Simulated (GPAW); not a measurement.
Wanted: an ASE script for a GPAW 26.7.0 run.

```
Task                : dielectric tensor
Functional          : RPBE
Potentials or basis : the program's PAW data sets (release 1.2.1) made for this functional
Cutoff              : 400 eV
Basis               : pw
k mesh              : 7 × 7 × 4
Occupations         : fermi-dirac, width 0.001 eV
Spin                : no spin polarisation
Response ecut       : 80 eV
Maxiter             : 150
Response k mesh     : 13 × 13 × 7
Response bands      : 43
Kernels             : ["RPA"]
Coarser k mesh      : 13 × 13 × 7
```

SnS2 (Berndtite-2T):

```
Sn S
1.0
     3.63900    0.00000    0.00000
    -1.81950    3.15147    0.00000
     0.00000    0.00000    5.86800
Sn S
1 2
Direct
  0.00000 0.00000 0.00000
  0.66667 0.33333 0.75000
  0.33333 0.66667 0.25000
```

One way to write it, as run:

run.py

```python
import numpy as np
from ase import Atoms
from ase.dft.bandgap import bandgap
from ase.io import write
from gpaw import GPAW, PW
from gpaw.response.df import DielectricFunction

atoms = Atoms(['Sn', 'S', 'S'],
              cell=[[3.639, 0.0, 0.0],
                    [-1.8195, 3.1514664444, 0.0],
                    [0.0, 0.0, 5.868]],
              scaled_positions=[[0.0, 0.0, 0.0],
                                [0.6666666667, 0.3333333333, 0.75],
                                [0.3333333333, 0.6666666667, 0.25]],
              pbc=True)

calc = GPAW(mode=PW(400),
            xc='RPBE',
            kpts={'size': (7, 7, 4), 'gamma': True},
            occupations={'name': 'fermi-dirac', 'width': 0.001},
            nbands=24,
            convergence={'density': 1e-06},
            maxiter=150,
            txt='gpaw.txt')
atoms.calc = calc
energy = atoms.get_potential_energy()
calc.write('gs.gpw')
write('result.traj', atoms)
print(f'Energy: {energy:.6f} eV')
print('Fermi level:', round(calc.get_fermi_level(), 4), 'eV')
print(f'Gap: {bandgap(calc)[0]:.4f} eV, direct: {bandgap(calc, direct=True)[0]:.4f} eV')

for size in [(13, 13, 7)]:
    name = 'x'.join(str(n) for n in size)
    dense = calc.fixed_density(kpts={'size': size, 'gamma': True},
                               nbands=49, convergence={'bands': 43, 'eigenstates': 1e-7},
                               update_fermi_level=True, txt=f'dense-{name}.txt')
    dense.write(f'{name}.gpw', mode='all')
    df = DielectricFunction(f'{name}.gpw', frequencies=np.array([0.0]), hilbert=False, eta=0.001,
                            ecut=80, nbands=43, intraband=False, txt=f'df-{name}.txt')
    for xc in ['RPA']:
        for direction in ['x', 'y', 'z', [0, 1, 1], [1, 0, 1], [1, 1, 0]]:
            e0, e = df.get_macroscopic_dielectric_constant(xc=xc, direction=direction)
            print(f'{name} {xc} {direction}: {e0:.4f} without, {e:.4f} with local fields')
```

Potentials or basis: the program's PAW data sets (release 1.2.1) made for this functional, pw.

Launch:

```bash
$ OMP_NUM_THREADS=1 python run.py
```

Results of the run:

```json
{
  "Band gap on the k mesh": "1.56 eV, indirect (least direct gap 2.02 eV)",
  "Electronic dielectric tensor (diagonal)": "7.53, 7.53, 5.45"
}
```

Caveat: the long-wavelength limit can be off by a per cent or two; spin-orbit coupling is left out, which moves the levels of the heavy elements; an odd mesh through Γ misses points on the zone boundary, where band edges often lie.

Wall time 7.2 min on 1 thread of Intel(R) Xeon(R) Processor @ 2.50GHz (Skylake/Cascade Lake), with other jobs on the host, peak memory 0.45 GiB.
